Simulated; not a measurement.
**NaTiO2: relaxation of cell and atoms with BLYP**

NaTiO2:

```
CELL_PARAMETERS angstrom
1.50659 0.86983 5.39905
-1.50659 0.86983 5.39905
0.00000 -1.73966 5.39905
ATOMIC_POSITIONS crystal
Ti 0.50000 0.50000 0.50000
Na 0.00000 0.00000 0.00000
O 0.23620 0.23620 0.23620
O 0.76380 0.76380 0.76380
```

The cell comes from a database or a generator and needn't be the stable form of this composition.

* Program: an electronic-structure code
* Task: relaxation of cell and atoms
* Functional: BLYP
* Potentials or basis: built-in PAW
* Cutoff: 420 eV (not typed: the program's choice for these potentials)
* k mesh: 10 × 10 × 10
* Occupations: fermi-dirac, width 0.05 eV
* Spin: no spin polarisation

- Relaxed volume: 11.05 Å³/atom
- Relaxed cell: a = 5.828 Å, b = 5.828 Å, c = 5.828 Å, α = 30.13°, β = 30.13°, γ = 30.13°
- Space group after relaxing (to 0.05 Å): R-3m (No. 166)
- Energy gained by relaxing: 9.9 meV/atom
- Ionic steps: 9
- Pressure after relaxing: 0.0 GPa
- Band gap on the k mesh: none (metal or under the smearing width)

The path:
| step | energy change (eV) | largest force (eV/Å) | volume (Å³) |
| --- | --- | --- | --- |
| 1 | 0.0000 | 0.3398 | 42.45 |
| 2 | -0.0280 | 0.0584 | 43.40 |
| 3 | -0.0309 | 0.0342 | 43.96 |
| 4 | -0.0306 | 0.0038 | 44.07 |
| 5 | -0.0394 | 0.0034 | 44.07 |
| 6 | -0.0391 | 0.0005 | 44.20 |
| 7 | -0.0396 | 0.0004 | 44.20 |
| 8 | -0.0396 | 0.0000 | 44.21 |
| 9 | -0.0396 | 0.0000 | 44.21 |

Final structure:
```
Ti Na O
1.0
     1.51509    0.87474    5.55961
    -1.51509    0.87474    5.55961
     0.00000   -1.74948    5.55961
Ti Na O
1 1 2
Cartesian
  0.0000 0.0000 8.3394
  0.0000 0.0000 0.0000
  0.0000 0.0000 3.9343
  0.0000 0.0000 12.7445
```

Levels at points of the mesh, in eV from the Fermi level:
```tsv
k point	band 14	band 15	band 16	band 17	band 18	band 19
(0.00, 0.00, 0.00)	-4.15	-3.62	-3.62	0.14	0.14	0.63
(0.00, 0.00, -0.50)	-5.44	-4.81	-4.36	-0.49	1.32	1.42
(0.00, -0.50, -0.50)	-5.43	-4.61	-4.36	-0.69	1.32	1.43
(-0.50, -0.50, -0.50)	-5.29	-3.67	-3.67	0.15	0.15	0.75
```

It took 30 s on 2 threads of Intel(R) Xeon(R) Processor @ 2.70GHz, with other jobs on the host, peak memory 0.45 GiB.

Caveat: the plane-wave basis is chosen anew once the cell has moved, so the energies of steps on either side of that aren't comparable; the pressure holds a Pulay correction of +0.7 GPa for the finite cutoff; an odd number of electrons without spin polarisation forces a metal; a magnetic or distorted state may lie lower; semilocal functionals often make such compounds metallic where correlation or magnetic order opens a gap, which also shifts bond lengths; the PAW data sets come from PBE, with cores solved anew for the run's functional, which leaves a small shift of forces and pressure.
